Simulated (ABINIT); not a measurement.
The system is Cr.

```
Cr
1.0
     2.71400    0.00000    0.00000
    -1.35700    2.35039    0.00000
     0.00000    0.00000    4.41000
Cr
2
Direct
  0.66667 0.33333 0.75000
  0.33333 0.66667 0.25000
```

This isn't the form of Cr at room conditions, which is bcc.

Program: ABINIT 10.8.3 (patched build). Alike in all runs: task band structure; potentials or basis JTH PAW PBE v2.0; spin collinear, ferromagnetic start; cell as given; k mesh 9 × 9 × 5; cutoff (eV) 762; smearing fermi-dirac 0.05 eV.

Q: Order these runs on this cell by their pressure, lowest first.
A. level LDA
B. level PBEsol
C. level BLYP
D. level PBE

A: A (-38.1 GPa), B (-32.1 GPa), D (-25.3 GPa), C (-20.0 GPa).

Caveats: the PAW data sets were made with another functional, which shifts forces and pressure a little (some runs); the pressure on the cell as given is tens of GPa (some runs).

Wall times with 2 atoms in the input: LDA band structure, 3.8 min; PBE band structure, 3.9 min; PBEsol band structure, 4 min; BLYP band structure, 4.2 min. They ran on one thread of Arm Neoverse V2. This isn't a like-for-like benchmark. The hosts were shared, so the times are rough.
